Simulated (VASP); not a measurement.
**Ti3AlC: relaxation of cell and atoms with PW91**

Ti3AlC:

```
CELL_PARAMETERS angstrom
4.16994 0.00000 0.00000
0.00000 4.16994 0.00000
0.00000 0.00000 4.16994
ATOMIC_POSITIONS crystal
Ti 0.00000 0.50000 0.50000
Ti 0.50000 0.00000 0.50000
Ti 0.50000 0.50000 0.00000
Al 0.00000 0.00000 0.00000
C 0.50000 0.50000 0.50000
```

The cell comes from a database or a generator and needn't be the stable form of this composition.

```yaml
Program: VASP 6.6.1
Task: relaxation of cell and atoms
Functional: PW91
Potentials_or_basis: VASP PAW PBE potentials, release 64 (Ti_sv, Al, C)
Cutoff: 600 eV
k_mesh: 5 × 5 × 5
Occupations: fermi-dirac, width 0.05 eV
Spin: no spin polarisation
Further_INCAR_settings: ALGO = Normal; EDIFF = 1e-06; IBRION = 2; EDIFFG = -0.005; NSW = 40; ISIF = 3
```

```json
{"Relaxed volume": "14.61 Å³/atom", "Relaxed cell": "a = 4.180 Å, b = 4.180 Å, c = 4.180 Å, α = 90.00°, β = 90.00°, γ = 90.00°", "Space group after relaxing (to 0.05 Å)": "Pm-3m (No. 221)", "Energy gained by relaxing": "0.4 meV/atom", "Ionic steps": "3", "Pressure after relaxing": "0.0 GPa", "Band gap on the k mesh": "none (metal or under the smearing width)"}
```

Step by step:
```csv
step,energy change (eV),largest force (eV/Å),pressure (GPa),volume (Å³)
1,0.0000,0.0000,1.12,72.51
2,0.0000,0.0000,-1.12,73.58
3,-0.0019,0.0000,-0.01,73.04
```

Final structure:
```xyz
5
Lattice="4.1802 0.0000 0.0000 0.0000 4.1802 0.0000 0.0000 0.0000 4.1802" Properties=species:S:1:pos:R:3 pbc="T T T"
Ti    0.0000    2.0901    2.0901
Ti    2.0901    0.0000    2.0901
Ti    2.0901    2.0901    0.0000
Al    0.0000    0.0000    0.0000
C     2.0901    2.0901    2.0901
```

Levels at points of the mesh, in eV from the Fermi level:
```
           k point  band 20  band 21  band 22  band 23  band 24  band 25
(0.00, 0.00, 0.00)    -1.52    -1.52    -1.52     1.29     1.29     1.29
```

Wall time 82 s on 1 thread of Intel(R) Xeon(R) Platinum 8488C (Sapphire Rapids), with other jobs on the host, peak memory 0.22 GiB.

Caveat: the PAW data sets were made with another functional, which shifts forces and pressure a little.
